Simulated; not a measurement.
## Te2W: relaxation of cell and atoms with PBE

Te2W:

```
CELL_PARAMETERS angstrom
3.49600 0.00000 0.00000
0.00000 6.28200 0.00000
0.00000 0.00000 14.07000
ATOMIC_POSITIONS crystal
W 0.00000 0.90050 0.50000
W 0.50000 0.09950 0.00000
W 0.50000 0.54140 0.51490
W 0.00000 0.45860 0.01490
Te 0.50000 0.80020 0.36000
Te 0.00000 0.19980 0.86000
Te 0.00000 0.85170 0.11070
Te 0.50000 0.14830 0.61070
Te 0.50000 0.35590 0.15510
Te 0.00000 0.64410 0.65510
Te 0.00000 0.29410 0.40350
Te 0.50000 0.70590 0.90350
```

```
Program             : unnamed code
Task                : relaxation of cell and atoms
Functional          : PBE
Potentials or basis : built-in PAW
Cutoff              : 420 eV (not typed: the program's choice for these potentials)
k mesh              : 8 × 5 × 2
Occupations         : fermi-dirac, width 0.05 eV
Spin                : no spin polarisation
```

```json
{"Relaxed volume": "29.45 Å³/atom", "Relaxed cell": "a = 3.502 Å, b = 6.329 Å, c = 15.943 Å, α = 90.00°, β = 90.00°, γ = 90.00°", "Space group after relaxing (to 0.05 Å)": "Pnma (No. 62)", "Energy gained by relaxing": "15.7 meV/atom", "Ionic steps": "16", "Pressure after relaxing": "0.0 GPa", "Largest force after relaxing": "0.005 eV/Å", "Band gap on the k mesh": "none (metal or under the smearing width)"}
```

Forces in eV/Å, atoms in the order of the input:
```
W    0.000 -0.002  0.000
W    0.000  0.002  0.000
W    0.000  0.002  0.000
W    0.000 -0.002  0.000
Te   0.000  0.000  0.005
Te   0.000  0.000  0.005
Te   0.000  0.000 -0.003
Te   0.000  0.000 -0.003
Te   0.000  0.000 -0.005
Te   0.000  0.000 -0.005
Te   0.000  0.000  0.003
Te   0.000  0.000  0.003
```

Step by step:
| step | energy change (eV) | largest force (eV/Å) | volume (Å³) |
| --- | --- | --- | --- |
| 1 | 0.0000 | 0.2192 | 309.00 |
| 2 | -0.1081 | 0.0510 | 321.91 |
| 3 | -0.1446 | 0.0561 | 328.54 |
| 4 | -0.1662 | 0.1375 | 337.95 |
| 5 | -0.1739 | 0.0406 | 348.94 |
| 6 | -0.1754 | 0.0169 | 347.54 |
| 7 | -0.1758 | 0.0270 | 346.79 |
| 8 | -0.1760 | 0.0011 | 346.71 |
| 9 | -0.1762 | 0.0093 | 346.59 |
| 10 | -0.1765 | 0.0146 | 346.45 |
| 11 | -0.1766 | 0.0066 | 346.46 |
| 12 | -0.1865 | 0.0066 | 346.46 |
| 13 | -0.1869 | 0.0043 | 347.84 |
| 14 | -0.1871 | 0.0071 | 352.43 |
| 15 | -0.1870 | 0.0053 | 353.41 |
| 16 | -0.1883 | 0.0053 | 353.41 |

Final structure:
```
W Te
1.0
     3.50246    0.00000    0.00000
     0.00000    6.32910    0.00000
     0.00000    0.00000   15.94265
W Te
4 8
Direct
  0.00000 0.92795 0.50103
  0.50000 0.07205 0.00103
  0.50000 0.57171 0.51370
  0.00000 0.42829 0.01370
  0.50000 0.83038 0.37610
  0.00000 0.16962 0.87610
  0.00000 0.82235 0.09977
  0.50000 0.17765 0.59977
  0.50000 0.33072 0.13863
  0.00000 0.66928 0.63863
  0.00000 0.32201 0.41496
  0.50000 0.67799 0.91496
```

Levels at points of the mesh, in eV from the Fermi level:
```tsv
k point	band 90	band 91	band 92	band 93	band 94	band 95
(0.00, 0.00, 0.00)	-0.29	0.06	0.08	0.97	1.08	1.24
(0.00, 0.00, -0.50)	-0.28	0.07	0.07	1.01	1.01	1.25
(-0.50, 0.00, 0.00)	-1.58	-1.55	-1.55	1.50	1.50	1.54
(-0.50, 0.00, -0.50)	-1.58	-1.55	-1.55	1.50	1.50	1.53
```

Wall time 21 min on 4 threads of Arm Neoverse N1, on a shared host, peak memory 1.7 GiB.

Caveat: the plane-wave basis is chosen anew once the cell has moved, so the energies of steps on either side of that aren't comparable; this functional lacks dispersion, which binds the layers, so the pressure and a relaxed spacing across them are unreliable. PBE usually gives volumes a little too large and moduli too small.
